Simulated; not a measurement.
How TiS (P-6m2) stiffens under pressure

```xyz
2
Lattice="3.2221 0.0000 0.0000 -1.6110 2.7904 0.0000 0.0000 0.0000 3.1839" Properties=species:S:1:pos:R:3 pbc="T T T"
Ti    1.6110    0.9301    0.0000
S     0.0000    0.0000    1.5920
```

This is the zero-pressure cell. At each pressure cell and atoms are relaxed in this structure, and the constants are slopes of the stress at strains of ±0.005 with relaxed ions (the coefficients that govern stability under load). Level: PBEsol, PAW on the program's default frozen-core files (fitted under PBE), scalar-relativistic; k mesh 16×16×14, strains of ±0.005, Fermi-Dirac smearing of 0.100 eV, cutoff 420 eV. P is the pressure of the relaxed cell, less that of this one.

| P (GPa) | V/V₀ | C11 (GPa) | C12 (GPa) | C13 (GPa) | C33 (GPa) | C44 (GPa) |
| --- | --- | --- | --- | --- | --- | --- |
| 0.00 | 1.0000 | 252.2 | 84.0 | 100.9 | 352.8 | 159.0 |
| 1.01 | 0.9936 | 257.6 | 87.3 | 104.8 | 359.7 | 162.7 |
| 2.01 | 0.9874 | 262.9 | 90.5 | 108.7 | 366.5 | 166.4 |
| 4.00 | 0.9756 | 273.4 | 96.9 | 116.3 | 379.6 | 173.6 |
| 6.99 | ? | ? | ? | ? | ? | ? |
| 10.01 | 0.9441 | 303.6 | 115.8 | 138.8 | 418.2 | 194.6 |
| 15.01 | 0.9214 | 327.6 | 131.3 | 157.0 | 449.1 | 211.3 |

Question: Does the bulk modulus from the constants agree with the pressure-volume curve?

Answer: A third-order Birch-Murnaghan fit to the volumes shown (F against f, f = [(V₀/V)^(2/3) − 1]/2) gives B₀ = 154.4 GPa and B′ = 4.2. Its −V dP/dV stands beside the Reuss value 1/ΣS_ij (i, j ≤ 3):

```
P (GPa)  from P(V)  from the constants
   0.00      154.4               154.0
   1.01      158.6               158.3
   2.01      162.8               162.5
   4.00      171.0               170.9
  10.01      195.1               195.4
  15.01      214.7               215.0
```

Question: What are the pressure derivatives at zero pressure?

Answer: Slopes at V₀ of quadratic fits in −ln(V/V₀) through the first four rows shown, divided by B₀: dC11/dP = 5.4, dC12/dP = 3.3, dC13/dP = 3.9, dC33/dP = 6.9, dC44/dP = 3.7. The mean slopes up to 2.0 GPa are 5.3, 3.2, 3.9, 6.8, 3.7; curvature and scatter of the constants part the two.

Question: Fill the row at 6.99 GPa.

Answer: Cubic fits in −ln(V/V₀) through all rows shown give C11 = 288.6, C12 = 106.4, C13 = 127.5, C33 = 399.0, C44 = 184.2 GPa. Computed: V/V₀ = 0.9594, C11 (GPa) = 288.5, C12 (GPa) = 106.4, C13 (GPa) = 127.6, C33 (GPa) = 399.1, C44 (GPa) = 184.2.

Question: Does a shear stiffness soften?

Answer: C44 goes from 159.0 to 211.3 GPa; (C11 − C12)/2 goes from 84.1 to 98.2 GPa. Neither ends more than 3 % under its start, and the lattice stays mechanically stable over this range.

Limits of these numbers: the structure is a database entry and needn't be the stable phase; no other phase was computed; many crystals of this kind change structure within this range, and rows or crossings beyond such a change describe a metastable lattice; frozen-core PAW files fitted under PBE, their cores solved anew for the functional of the run; responses of metals move with mesh and smearing; elastic stability says nothing of phonons or of other phases; phonons weren't checked at these pressures.

Wall times with 2 atoms in the input: PBEsol relaxation (7 runs), 28 to 40 s each; PBEsol elastic-constant run (7 runs), 7 to 7.2 min each. They ran on one thread of Arm Neoverse V2. Launch command: `dft run input.yaml --threads 1 --pin off --max-ram 3072MiB --backend cpu --events-out ev --progress --plain --runs-dir out`. The times give a sense of scale, and aren't a controlled comparison. The hosts were shared with other jobs. The program was a development build.
